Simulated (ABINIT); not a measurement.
Crystal: LaTe.

```xyz
2
Lattice="0.0000 3.2180 3.2180 3.2180 0.0000 3.2180 3.2180 3.2180 0.0000" Properties=species:S:1:pos:R:3 pbc="T T T"
La    0.0000    0.0000    0.0000
Te    3.2180    3.2180    3.2180
```

Base run:

| Item | Value |
| --- | --- |
| Program | ABINIT 10.8.3 (patched build) |
| Functional | SOGGA |
| Potentials or basis | JTH PAW PBE v2.0 |
| Cutoff | 544 eV |
| k mesh | 7 × 7 × 7 |
| Occupations | fermi-dirac, width 0.05 eV |
| Spin | no spin polarisation |

Its results: band gap on the k mesh none (metal or under the smearing width); pressure -2.0 GPa.

Question: After a change of settings the same cell gave: band gap on the k mesh none (metal or under the smearing width); pressure 1.9 GPa. Which change was it?
A. functional from SOGGA to HCTH407
B. functional from SOGGA to BLYP
C. functional from SOGGA to PBEsol; k mesh from 7 × 7 × 7 to 6 × 6 × 6
D. functional from SOGGA to BP86

Answer: D.

Caveats: the PAW data sets were made with another functional, which shifts forces and pressure a little; spin-orbit coupling is left out, which moves the levels of the heavy elements.

Cost: 12 timed runs behind this (inputs of 2 atoms) took 6.5 s to 1.7 min of wall time each (median 71 s), on one thread of Arm Neoverse V2. For example: PBE single point (2 runs), 6.5 to 15 s each; PBE band structure, 1.7 min. Launch command: `abinit run.abi > log 2>&1`. Each time covers all that its run computed. The hosts were shared, so the times are rough.
